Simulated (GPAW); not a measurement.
Crystal: Cs2InAgCl6.

```xyz
10
Lattice="0.0000 5.2345 5.2345 5.2345 0.0000 5.2345 5.2345 5.2345 0.0000" Properties=species:S:1:pos:R:3 pbc="T T T"
Cs    7.8517    7.8517    7.8517
Cs    2.6172    2.6172    2.6172
In    0.0000    0.0000    0.0000
Ag    5.2345    5.2345    5.2345
Cl    5.2345    5.2345    7.9586
Cl    5.2345    5.2345    2.5104
Cl    5.2345    7.9586    5.2345
Cl    7.9586    5.2345    5.2345
Cl    5.2345    2.5104    5.2345
Cl    2.5104    5.2345    5.2345
```

Base run:

```yaml
Program: GPAW 26.7.0
Functional: PBEsol
Potentials_or_basis: PAW data sets generated in the run's folder for this functional
Cutoff: 600 eV
Basis: pw
k_mesh: 4 × 4 × 4
Occupations: fermi-dirac, width 0.05 eV
Spin: no spin polarisation
Hubbard_terms: Ag d U = 8 eV
```

Its results: band gap on the k mesh 2.02 eV, direct; pressure -0.2 GPa; largest force 0.145 eV/Å.

Q: The run is repeated on the same cell with these changes: hubbard terms from Ag d U = 8 eV to none. What comes out?

A: Band gap on the k mesh 1.03 eV, direct; pressure -0.4 GPa; largest force 0.300 eV/Å.

The U term pushes filled and empty states of the shell apart.

Caveats: spin-orbit coupling is left out, which moves the levels of the heavy elements.

Wall time of the runs with 10 atoms in the input: PBEsol single point, 2.3 min; PBEsol+U single point, 2.3 min. They ran on one thread of Arm Neoverse V2. The times give a sense of scale, and aren't a controlled comparison. The hosts were shared, so the times are rough.
